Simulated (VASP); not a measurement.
RbCdF$_{3}$ (database structure): one PBE single-point calculation in two programs

```yaml
crystal:
  lattice:
    - [4.41459, 0.00000, 0.00000]
    - [0.00000, 4.41459, 0.00000]
    - [0.00000, 0.00000, 4.41459]
  atoms:
    - { symbol: Rb, position: [0.00000, 0.00000, 0.00000] }
    - { symbol: Cd, position: [0.50000, 0.50000, 0.50000] }
    - { symbol: F, position: [0.00000, 0.50000, 0.50000] }
    - { symbol: F, position: [0.50000, 0.00000, 0.50000] }
    - { symbol: F, position: [0.50000, 0.50000, 0.00000] }
```

The two codes use different PAW datasets and cutoffs. VASP's cell holds 42 valence electrons and the unnamed code's 50. The unnamed code's stress includes a Pulay correction; VASP's doesn't.

Cutoffs: 520 eV in VASP, 420 eV in the unnamed code. k meshes: 6×6×6 and 6×6×6.

```json
{"": "gap between bands v and c", "VASP": "3.20 eV", "unnamed code": "3.23 eV"}
{"": "least direct gap", "VASP": "4.76 eV", "unnamed code": "4.80 eV"}
{"": "pressure", "VASP": "3.8 GPa", "unnamed code": "3.3 GPa"}
```

Band v is the last that the valence electrons fill when counted band by band, and c is the next. Levels in eV from the top of v, the unnamed code:

| point | v−1 | v | c | c+1 |
| --- | --- | --- | --- | --- |
| Γ | -1.57 | -1.57 | 3.23 | 8.16 |
| X | -1.48 | -1.48 | 5.76 | 7.24 |
| M | -1.31 | 0.00 | 6.86 | 9.17 |
| R | 0.00 | 0.00 | 7.65 | 7.65 |

VASP:

```csv
point,v−1,v,c,c+1
Γ,-1.56,-1.56,3.20,8.14
X,-1.48,-1.48,5.74,7.23
M,-1.31,0.00,6.85,9.16
R,0.00,0.00,7.64,7.64
```

Timing: the PBE single point behind this (5 atoms in its input) took 41 s (wall time) on one MPI rank of Intel Xeon Platinum 8488C. The command was `mpirun -np 1 vasp_std`. The host was shared with other jobs, which can slow a run.
